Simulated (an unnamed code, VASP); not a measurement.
# GaAs: VASP beside the unnamed code, part 2 of 3

Wanted: the spread between two codes on one cell, functional and k mesh. The cell is taken from a series of runs on this material, whose earlier steps may have relaxed, scaled, displaced or heated it; both programs get it as it stands.

VASP 6.6.1 and the unnamed code.

So far: Starting point; the unnamed code: single point, r2SCAN, spin-orbit coupling, pair 1.

### 3. VASP: single point, r2SCAN, spin-orbit coupling, pair 1

Level of this step: r2SCAN, spin-orbit coupling; plane waves and PAW (Ga_d, As) (VASP).

The same cell, functional, mesh and smearing now go to VASP, with its own data sets.

Lines of VASP's logs that name or quote its potential files are left out.

File INCAR:

```
SYSTEM = GaAs
PREC = Accurate
ENCUT = 440
EDIFF = 1E-06
NELM = 200
ISMEAR = 0
SIGMA = 0.01
LREAL = .FALSE.
ALGO = Normal
METAGGA = R2SCAN
LASPH = .TRUE.
LNONCOLLINEAR = .TRUE.
MAGMOM = 0 0 0 0 0 0
NBANDS = 30
GGA_COMPAT = .FALSE.
LSORBIT = .TRUE.
LORBIT = 11
LWAVE = .FALSE.
LCHARG = .FALSE.
ISIF = 2
EFERMI = MIDGAP
LMIXTAU = .TRUE.
KPAR = 2
```

File POSCAR:

```
GaAs
1.0
   -0.0268621795      2.8339388418      2.8339388418
    2.8339388418     -0.0268621795      2.8339388418
    2.8339388418      2.8339388418     -0.0268621795
Ga As
1 1
Direct
    0.0005904137      0.0005904137      0.0005904137
    0.7494095863      0.7494095863      0.7494095863
```

File KPOINTS:

```
Automatic mesh
0
Gamma
6 6 6
0 0 0
```

PAW data sets: Ga_d and As (PBE family, release 64).

Run with:

```bash
$ mpirun -np 2 vasp_ncl
```

Numbers of over 12 decimals in the logs are rounded to 6 here.

Output:

```text
[banner, memory and clock lines left out]
running    2 mpi-ranks, on    1 nodes
 distrk:  each k-point on    1 cores,    2 groups
 distr:  one band on    1 cores,    1 groups

 POSCAR found type information on POSCAR GaAs
 POSCAR found :  2 types and       2 ions
|                                                                             |
|               ----> ADVICE to this user running VASP <----                  |
|                                                                             |
|     You enforced a specific xc type in the INCAR file but a different       |
|     [... a line on the potential file left out ...]
|     I HOPE YOU KNOW WHAT YOU ARE DOING!                                     |
|                                                                             |

 LDA part: xc-table for (None), standard interpolation
 POSCAR, INCAR and KPOINTS ok, starting setup
 FFT: planning ... GRIDC
 FFT: planning ... GRID_SOFT
 FFT: planning ... GRID
 WAVECAR not read
 entering main loop
       N       E                     dE             d eps       ncg     rms          rms(c)
DAV:   1     0.105623937256E+03    0.10562E+03   -0.78131E+03  3704   0.158E+03
DAV:   2    -0.124040565298E+02   -0.11803E+03   -0.11179E+03  3552   0.420E+02
DAV:   3    -0.285900703352E+02   -0.16186E+02   -0.15999E+02  3940   0.112E+02
DAV:   4    -0.291291735024E+02   -0.53910E+00   -0.53819E+00  4044   0.225E+01
DAV:   5    -0.291379711194E+02   -0.87976E-02   -0.87966E-02  3762   0.285E+00    0.312E+00
DAV:   6    -0.269946491762E+02    0.21433E+01   -0.54045E-01  4286   0.148E+01    0.189E+00
DAV:   7    -0.269722942698E+02    0.22355E-01   -0.30228E-01  3650   0.656E+00    0.852E-01
DAV:   8    -0.270246802385E+02   -0.52386E-01   -0.14699E-01  3426   0.469E+00    0.364E-01
DAV:   9    -0.268268543249E+02    0.19783E+00   -0.24124E-01  3450   0.431E+00    0.297E-01
DAV:  10    -0.269339343867E+02   -0.10708E+00   -0.87469E-02  3372   0.260E+00    0.927E-02
DAV:  11    -0.270465801153E+02   -0.11265E+00   -0.60186E-02  3360   0.196E+00    0.624E-02
DAV:  12    -0.270400702885E+02    0.65098E-02   -0.30543E-03  4260   0.552E-01    0.399E-02
DAV:  13    -0.270468170798E+02   -0.67468E-02   -0.21859E-03  3558   0.463E-01    0.264E-02
DAV:  14    -0.270475385685E+02   -0.72149E-03   -0.34741E-04  4042   0.186E-01    0.665E-03
DAV:  15    -0.270477046562E+02   -0.16609E-03   -0.88626E-05  3564   0.971E-02    0.100E-02
DAV:  16    -0.270477052155E+02   -0.55929E-06   -0.75539E-06  4210   0.306E-02
   1 F= -.27047705E+02 E0= -.27047705E+02  d E =0.000000E+00  mag=    -0.0000     0.0000    -0.0000
```

Parts of OUTCAR (step 3):

```text
ion  position               nearest neighbor table
   1  0.001  0.001  0.001-   2 2.45   2 2.47   2 2.47   2 2.47
   2  0.749  0.749  0.749-   1 2.45   1 2.47   1 2.47   1 2.47

  LATTYP: Found a trigonal (rhomboedric) cell.
 ALAT       =     4.0078847657
 COS(alpha) =     0.4904992216

 Subroutine GETGRP returns: Found  6 space group operations
 (whereof  6 operations were pure point group operations)

The static configuration has the point symmetry C_3v.

 Found     56 irreducible k-points:

   k-points           NKPTS =     56   k-points in BZ     NKDIM =     56   number of bands    NBANDS=     30

   dimension x,y,z NGX =    28 NGY =   28 NGZ =   28
   dimension x,y,z NGXF=    56 NGYF=   56 NGZF=   56

   ENCUT  =  440.0 eV  32.34 Ry    5.69 a.u.   6.85  6.85  6.85*2*pi/ulx,y,z

   NELECT =      18.0000    total number of electrons

 k-points in reciprocal lattice and weights: Automatic mesh
   0.00000000  0.00000000  0.00000000       0.005
   0.16666667  0.00000000  0.00000000       0.014
  -0.16666667 -0.00000000 -0.00000000       0.014
   0.33333333  0.00000000  0.00000000       0.014
  -0.33333333  0.00000000 -0.00000000       0.014
   0.50000000  0.00000000 -0.00000000       0.014
   0.16666667  0.16666667 -0.00000000       0.014
  -0.16666667 -0.16666667  0.00000000       0.014
   0.33333333  0.16666667 -0.00000000       0.028
[...]
-0.33333333  0.50000000  0.33333333       0.028
   0.50000000  0.50000000  0.50000000       0.005

 average (electrostatic) potential at core
       1 -71.4358       2 -55.0808

 E-fermi :   3.9651

 k-point     1 :       0.0000    0.0000    0.0000
  band No.  band energies     occupation
    ...
     14       3.2598      1.00000
     15       3.5564      1.00000
     16       3.5564      1.00000
     17       3.6289      1.00000
     18       3.6289      1.00000
     19       4.3012      0.00000
     20       4.3012      0.00000
     21       7.3738      0.00000
     22       7.3738      0.00000
     23       7.5240      0.00000
    ...

 k-point     2 :       0.1667    0.0000    0.0000
  band No.  band energies     occupation
    ...
     14       0.7677      1.00000
     15       3.0067      1.00000
     16       3.0104      1.00000
     17       3.2287      1.00000
     18       3.2308      1.00000
     19       5.4198      0.00000
     20       5.4223      0.00000
     21       7.9919      0.00000
     22       7.9949      0.00000
     23       8.1607      0.00000
    ...

 k-point     3 :      -0.1667   -0.0000   -0.0000
  band No.  band energies     occupation
    ...
     14       0.7677      1.00000
     15       3.0067      1.00000
     16       3.0104      1.00000
     17       3.2287      1.00000
     18       3.2308      1.00000
     19       5.4198      0.00000
     20       5.4223      0.00000
     21       7.9919      0.00000
     22       7.9949      0.00000
     23       8.1607      0.00000
    ...

  Total       -0.3400178     -0.3400178     -0.3400178      0.1621647      0.1621647      0.1621647
  in kB      -11.7999351    -11.7999351    -11.7999351      5.6277441      5.6277441      5.6277441
  external PRESSURE =     -11.7999351 kB  Pullay stress =       0.0000000 kB

  energy-cutoff  :      440.00
  volume of cell :       46.17
      direct lattice vectors                 reciprocal lattice vectors
    -0.026862179  2.833938842  2.833938842    -0.173943950  0.175608498  0.175608498
     2.833938842 -0.026862179  2.833938842     0.175608498 -0.173943950  0.175608498
     2.833938842  2.833938842 -0.026862179     0.175608498  0.175608498 -0.173943950

 POSITION                                       TOTAL-FORCE (eV/Angst)
 -----------------------------------------------------------------------------------
      0.00333      0.00333      0.00333        -0.002328     -0.002328     -0.002328
      4.22743      4.22743      4.22743         0.002328      0.002328      0.002328
 -----------------------------------------------------------------------------------
    total drift:                               -0.006345     -0.006345     -0.006345

  FREE ENERGIE OF THE ION-ELECTRON SYSTEM (eV)
  ---------------------------------------------------
  free  energy   TOTEN  =       -27.0477052155 eV

  energy  without entropy=      -27.0477052155  energy(sigma->0) =      -27.04770522

 Spin-Orbit-Coupling matrix elements
 Ion:    1  E_soc:     -0.0112547
 Ion:    2  E_soc:     -0.0227366

 total charge
# of ion       s       p       d       tot
------------------------------------------
    1        0.844   0.776   9.996  11.615
    2        1.202   1.629   0.031   2.862
--------------------------------------------------
tot          2.047   2.404  10.026  14.477

 magnetization (x)
# of ion       s       p       d       tot
------------------------------------------
    1       -0.000   0.000   0.000   0.000
    2       -0.000   0.000  -0.000   0.000
--------------------------------------------------
tot         -0.000   0.000  -0.000   0.000

 magnetization (y)
# of ion       s       p       d       tot
------------------------------------------
    1        0.000  -0.000   0.000  -0.000
    2        0.000   0.000   0.000   0.000
--------------------------------------------------
tot          0.000  -0.000   0.000  -0.000

 magnetization (z)
# of ion       s       p       d       tot
------------------------------------------
    1       -0.000  -0.000   0.000  -0.000
    2        0.000   0.000  -0.000   0.000
--------------------------------------------------
tot         -0.000  -0.000  -0.000  -0.000

[... 3 further parts left out ...]
```

The run ends at a pressure of -1.18 GPa, with forces up to 0.0040 eV/Å.

### 4. Side by side

Known differences besides the potentials themselves: spin-orbit coupling enters by fully relativistic files in the unnamed code and inside the spheres in VASP; VASP keeps PBE cores, the unnamed code makes them for the functional; the data sets hold 28 valence electrons in the unnamed code (on its PAW fully relativistic soft_1 files) and 18 in VASP; the cutoff is 500 eV in the unnamed code and 440 eV in VASP. Total energies have different zeros and are not compared.

The two programs side by side:

| quantity | unnamed code | VASP | difference |
| --- | --- | --- | --- |
| gap on the k mesh (eV) | 0.698 | 0.672 | +0.025 |

A gap on the mesh is an upper bound, since the band edges may lie between its points.

### 5. The unnamed code: single point, r2SCAN, spin-orbit coupling, pair 2

With cell and atoms fixed, the geometry can't cause a difference; cores, projectors, grids and the points listed under the comparison can. The cell compared in this pair holds 46.53 Å³, against 46.17 Å³ for the pair before.

The cell is taken from a series of runs on this material, whose earlier steps may have relaxed, scaled, displaced or heated it; both programs get it as it stands.

File input.yaml:

```yaml
crystal:
  lattice:
    - [-0.0400834493, 2.8348799532, 2.8348799532]
    - [2.8348799532, -0.0400834493, 2.8348799532]
    - [2.8348799532, 2.8348799532, -0.0400834493]
  atoms:
    - { symbol: Ga, position: [0.0008695393, 0.0008695393, 0.0008695393] }
    - { symbol: As, position: [0.7491304607, 0.7491304607, 0.7491304607] }
kpoints:
  mp_grid: { grid: [6, 6, 6] }
hamiltonian:
  xc: r2scan
  pseudopotentials: { kind: paw_fr, paw: { folder: soft_1 } }
scf:
  occupations: { method: gaussian, width: 0.01 }
  n_extra_bands: 16
output:
  eigenvalues: true
  eigenstates:
    kpoints:
      - [0.0, 0.0, 0.0]
      - [-5.1036e-05, 0.003609481, 0.003609481]
      - [0.003609481, -5.1036e-05, 0.003609481]
      - [0.003609481, 0.003609481, -5.1036e-05]
      - [0.002516201, 0.002516201, 0.005104577]
      - [-0.002588376, 0.002588376, 0.0]
      - [0.002516201, 0.005104577, 0.002516201]
      - [-0.002588376, 0.0, 0.002588376]
      - [0.005104577, 0.002516201, 0.002516201]
      - [0.0, -0.002588376, 0.002588376]
      - [0.004138404, 0.004138404, 0.004138404]
      - [-2.9466e-05, -2.9466e-05, 0.004197336]
      - [-2.9466e-05, 0.004197336, -2.9466e-05]
      - [0.004197336, -2.9466e-05, -2.9466e-05]
      - [5.1036e-05, -0.003609481, -0.003609481]
      - [-0.003609481, 5.1036e-05, -0.003609481]
      - [-0.003609481, -0.003609481, 5.1036e-05]
      - [-0.002516201, -0.002516201, -0.005104577]
      - [0.002588376, -0.002588376, 0.0]
      - [-0.002516201, -0.005104577, -0.002516201]
      - [0.002588376, 0.0, -0.002588376]
      - [-0.005104577, -0.002516201, -0.002516201]
      - [0.0, 0.002588376, -0.002588376]
      - [-0.004138404, -0.004138404, -0.004138404]
      - [2.9466e-05, 2.9466e-05, -0.004197336]
      - [2.9466e-05, -0.004197336, 2.9466e-05]
      - [-0.004197336, 2.9466e-05, 2.9466e-05]
      - [-0.000191384, 0.013535555, 0.013535555]
      - [0.013535555, -0.000191384, 0.013535555]
      - [0.013535555, 0.013535555, -0.000191384]
      - [0.009435753, 0.009435753, 0.019142165]
      - [-0.009706412, 0.009706412, 0.0]
      - [0.009435753, 0.019142165, 0.009435753]
      - [-0.009706412, 0.0, 0.009706412]
      - [0.019142165, 0.009435753, 0.009435753]
      - [0.0, -0.009706412, 0.009706412]
      - [0.015519017, 0.015519017, 0.015519017]
      - [-0.000110496, -0.000110496, 0.015740008]
      - [-0.000110496, 0.015740008, -0.000110496]
      - [0.015740008, -0.000110496, -0.000110496]
      - [0.000191384, -0.013535555, -0.013535555]
      - [-0.013535555, 0.000191384, -0.013535555]
      - [-0.013535555, -0.013535555, 0.000191384]
      - [-0.009435753, -0.009435753, -0.019142165]
      - [0.009706412, -0.009706412, 0.0]
      - [-0.009435753, -0.019142165, -0.009435753]
      - [0.009706412, 0.0, -0.009706412]
      - [-0.019142165, -0.009435753, -0.009435753]
      - [0.0, 0.009706412, -0.009706412]
      - [-0.015519017, -0.015519017, -0.015519017]
      - [0.000110496, 0.000110496, -0.015740008]
      - [0.000110496, -0.015740008, 0.000110496]
      - [-0.015740008, 0.000110496, 0.000110496]
      - [0.0, 0.5, 0.0]
      - [-5.1036e-05, 0.503609481, 0.003609481]
      - [0.003609481, 0.499948964, 0.003609481]
      - [0.003609481, 0.503609481, -5.1036e-05]
      - [0.002516201, 0.502516201, 0.005104577]
      - [-0.002588376, 0.502588376, 0.0]
      - [0.002516201, 0.505104577, 0.002516201]
      - [-0.002588376, 0.5, 0.002588376]
      - [0.005104577, 0.502516201, 0.002516201]
      - [0.0, 0.497411624, 0.002588376]
      - [0.004138404, 0.504138404, 0.004138404]
      - [-2.9466e-05, 0.499970534, 0.004197336]
      - [-2.9466e-05, 0.504197336, -2.9466e-05]
      - [0.004197336, 0.499970534, -2.9466e-05]
      - [5.1036e-05, 0.496390519, -0.003609481]
      - [-0.003609481, 0.500051036, -0.003609481]
      - [-0.003609481, 0.496390519, 5.1036e-05]
      - [-0.002516201, 0.497483799, -0.005104577]
      - [0.002588376, 0.497411624, 0.0]
      - [-0.002516201, 0.494895423, -0.002516201]
      - [0.002588376, 0.5, -0.002588376]
      - [-0.005104577, 0.497483799, -0.002516201]
      - [0.0, 0.502588376, -0.002588376]
      - [-0.004138404, 0.495861596, -0.004138404]
      - [2.9466e-05, 0.500029466, -0.004197336]
      - [2.9466e-05, 0.495802664, 2.9466e-05]
      - [-0.004197336, 0.500029466, 2.9466e-05]
      - [-0.000191384, 0.513535555, 0.013535555]
      - [0.013535555, 0.499808616, 0.013535555]
      - [0.013535555, 0.513535555, -0.000191384]
      - [0.009435753, 0.509435753, 0.019142165]
      - [-0.009706412, 0.509706412, 0.0]
      - [0.009435753, 0.519142165, 0.009435753]
      - [-0.009706412, 0.5, 0.009706412]
      - [0.019142165, 0.509435753, 0.009435753]
      - [0.0, 0.490293588, 0.009706412]
      - [0.015519017, 0.515519017, 0.015519017]
      - [-0.000110496, 0.499889504, 0.015740008]
      - [-0.000110496, 0.515740008, -0.000110496]
      - [0.015740008, 0.499889504, -0.000110496]
      - [0.000191384, 0.486464445, -0.013535555]
      - [-0.013535555, 0.500191384, -0.013535555]
      - [-0.013535555, 0.486464445, 0.000191384]
      - [-0.009435753, 0.490564247, -0.019142165]
      - [0.009706412, 0.490293588, 0.0]
      - [-0.009435753, 0.480857835, -0.009435753]
      - [0.009706412, 0.5, -0.009706412]
      - [-0.019142165, 0.490564247, -0.009435753]
      - [0.0, 0.509706412, -0.009706412]
      - [-0.015519017, 0.484480983, -0.015519017]
      - [0.000110496, 0.500110496, -0.015740008]
      - [0.000110496, 0.484259992, 0.000110496]
      - [-0.015740008, 0.500110496, 0.000110496]
      - [0.5, 0.5, 0.5]
      - [0.499948964, 0.503609481, 0.503609481]
      - [0.503609481, 0.499948964, 0.503609481]
      - [0.503609481, 0.503609481, 0.499948964]
      - [0.502516201, 0.502516201, 0.505104577]
      - [0.497411624, 0.502588376, 0.5]
      - [0.502516201, 0.505104577, 0.502516201]
      - [0.497411624, 0.5, 0.502588376]
      - [0.505104577, 0.502516201, 0.502516201]
      - [0.5, 0.497411624, 0.502588376]
      - [0.504138404, 0.504138404, 0.504138404]
      - [0.499970534, 0.499970534, 0.504197336]
      - [0.499970534, 0.504197336, 0.499970534]
      - [0.504197336, 0.499970534, 0.499970534]
      - [0.500051036, 0.496390519, 0.496390519]
      - [0.496390519, 0.500051036, 0.496390519]
      - [0.496390519, 0.496390519, 0.500051036]
      - [0.497483799, 0.497483799, 0.494895423]
      - [0.502588376, 0.497411624, 0.5]
      - [0.497483799, 0.494895423, 0.497483799]
      - [0.502588376, 0.5, 0.497411624]
      - [0.494895423, 0.497483799, 0.497483799]
      - [0.5, 0.502588376, 0.497411624]
      - [0.495861596, 0.495861596, 0.495861596]
      - [0.500029466, 0.500029466, 0.495802664]
      - [0.500029466, 0.495802664, 0.500029466]
      - [0.495802664, 0.500029466, 0.500029466]
      - [0.499808616, 0.513535555, 0.513535555]
      - [0.513535555, 0.499808616, 0.513535555]
      - [0.513535555, 0.513535555, 0.499808616]
      - [0.509435753, 0.509435753, 0.519142165]
      - [0.490293588, 0.509706412, 0.5]
      - [0.509435753, 0.519142165, 0.509435753]
      - [0.490293588, 0.5, 0.509706412]
      - [0.519142165, 0.509435753, 0.509435753]
      - [0.5, 0.490293588, 0.509706412]
      - [0.515519017, 0.515519017, 0.515519017]
      - [0.499889504, 0.499889504, 0.515740008]
      - [0.499889504, 0.515740008, 0.499889504]
      - [0.515740008, 0.499889504, 0.499889504]
      - [0.500191384, 0.486464445, 0.486464445]
      - [0.486464445, 0.500191384, 0.486464445]
      - [0.486464445, 0.486464445, 0.500191384]
      - [0.490564247, 0.490564247, 0.480857835]
      - [0.509706412, 0.490293588, 0.5]
      - [0.490564247, 0.480857835, 0.490564247]
      - [0.509706412, 0.5, 0.490293588]
      - [0.480857835, 0.490564247, 0.490564247]
      - [0.5, 0.509706412, 0.490293588]
      - [0.484480983, 0.484480983, 0.484480983]
      - [0.500110496, 0.500110496, 0.484259992]
      - [0.500110496, 0.484259992, 0.500110496]
      - [0.484259992, 0.500110496, 0.500110496]
      - [0.0, 0.0, 0.0]
      - [-5.1036e-05, 0.003609481, 0.003609481]
      - [0.003609481, -5.1036e-05, 0.003609481]
      - [0.003609481, 0.003609481, -5.1036e-05]
      - [0.002516201, 0.002516201, 0.005104577]
      - [-0.002588376, 0.002588376, 0.0]
      - [0.002516201, 0.005104577, 0.002516201]
      - [-0.002588376, 0.0, 0.002588376]
      - [0.005104577, 0.002516201, 0.002516201]
      - [0.0, -0.002588376, 0.002588376]
      - [0.004138404, 0.004138404, 0.004138404]
      - [-2.9466e-05, -2.9466e-05, 0.004197336]
      - [-2.9466e-05, 0.004197336, -2.9466e-05]
      - [0.004197336, -2.9466e-05, -2.9466e-05]
      - [5.1036e-05, -0.003609481, -0.003609481]
      - [-0.003609481, 5.1036e-05, -0.003609481]
      - [-0.003609481, -0.003609481, 5.1036e-05]
      - [-0.002516201, -0.002516201, -0.005104577]
      - [0.002588376, -0.002588376, 0.0]
      - [-0.002516201, -0.005104577, -0.002516201]
      - [0.002588376, 0.0, -0.002588376]
      - [-0.005104577, -0.002516201, -0.002516201]
      - [0.0, 0.002588376, -0.002588376]
      - [-0.004138404, -0.004138404, -0.004138404]
      - [2.9466e-05, 2.9466e-05, -0.004197336]
      - [2.9466e-05, -0.004197336, 2.9466e-05]
      - [-0.004197336, 2.9466e-05, 2.9466e-05]
      - [-0.000191384, 0.013535555, 0.013535555]
      - [0.013535555, -0.000191384, 0.013535555]
      - [0.013535555, 0.013535555, -0.000191384]
      - [0.009435753, 0.009435753, 0.019142165]
      - [-0.009706412, 0.009706412, 0.0]
      - [0.009435753, 0.019142165, 0.009435753]
      - [-0.009706412, 0.0, 0.009706412]
      - [0.019142165, 0.009435753, 0.009435753]
      - [0.0, -0.009706412, 0.009706412]
      - [0.015519017, 0.015519017, 0.015519017]
      - [-0.000110496, -0.000110496, 0.015740008]
      - [-0.000110496, 0.015740008, -0.000110496]
      - [0.015740008, -0.000110496, -0.000110496]
      - [0.000191384, -0.013535555, -0.013535555]
      - [-0.013535555, 0.000191384, -0.013535555]
      - [-0.013535555, -0.013535555, 0.000191384]
      - [-0.009435753, -0.009435753, -0.019142165]
      - [0.009706412, -0.009706412, 0.0]
      - [-0.009435753, -0.019142165, -0.009435753]
      - [0.009706412, 0.0, -0.009706412]
      - [-0.019142165, -0.009435753, -0.009435753]
      - [0.0, 0.009706412, -0.009706412]
      - [-0.015519017, -0.015519017, -0.015519017]
      - [0.000110496, 0.000110496, -0.015740008]
      - [0.000110496, -0.015740008, 0.000110496]
      - [-0.015740008, 0.000110496, 0.000110496]
magnetization:
  noncollinear: true
  spin_orbit: true
checkpoint:
  read: start.run
  write: ck
  compress: false
  write_wavefunctions: false
  write_every: 100000
```

Run with:

```bash
$ dft run input.yaml --threads 4 --pin off --max-ram 9216MiB --backend cpu --events-out ev --progress --plain --runs-dir out
```

Output:

```text
[...]
Crystal: 2 atoms, lattice volume = 46.532 Å³
Basis set: ecut = 500 eV, 1217 PW (Γ), exchange–correlation on 120×120×120 points (64 copies of the dense FFT grid, shifted against one another)
Bands: 44, of which v1, the nominal top of the filled ones, is band 28 counted from 1 (27 counted from 0)
Symmetry: 6 space group operations + 6 with time reversal
[...]
k-point 0: bands = [... 24 lower, 7.3511, 7.3511, 7.4559, 7.4559, 8.0690, 8.0690, 11.1761, 11.1761, ... 12 higher]
  k-point 1: bands = [... 24 lower, 6.8213, 6.8262, 7.0577, 7.0585, 9.2187, 9.2226, 11.7896, 11.7929, ... 12 higher]
  k-point 2: bands = [... 24 lower, 6.2919, 6.2936, 6.5094, 6.5113, 8.8549, 8.8566, 12.2771, 12.2772, ... 12 higher]
  k-point 31: bands = [... 24 lower, 5.9539, 5.9539, 6.1507, 6.1507, 8.3741, 8.3741, 12.1391, 12.1391, ... 12 higher]
[key lines of the parts left out:]
SCF converged after 3 iterations
Magnetization: |M| = 0.0000 μB,  M = (+0.0000, +0.0000, +0.0000) μB
Free energy (F): -8650.265019 eV
Fermi energy:    7.762442 eV
```

Run time: 74 s. Hardware: 4 threads of Intel Xeon at 2.50GHz (Skylake/Cascade Lake), shared host; peak memory 0.96 GiB.

(Part 2 of 3 ends here.)

[Lines on the potential files, build, host, timing and source positions are cut from VASP's logs without a mark.]

[Logs are printed without paths, hosts, clocks, repeated set-up lines and the standing remarks that a program may print on its own settings, such as how far it seeks lower states.]

[Hosts, paths, dates, database ids (printed as entryN), source tags and the programs' standing remarks are cut or masked in the printed files.]

[VASP runs that did not converge can be left out without a line of their own.]
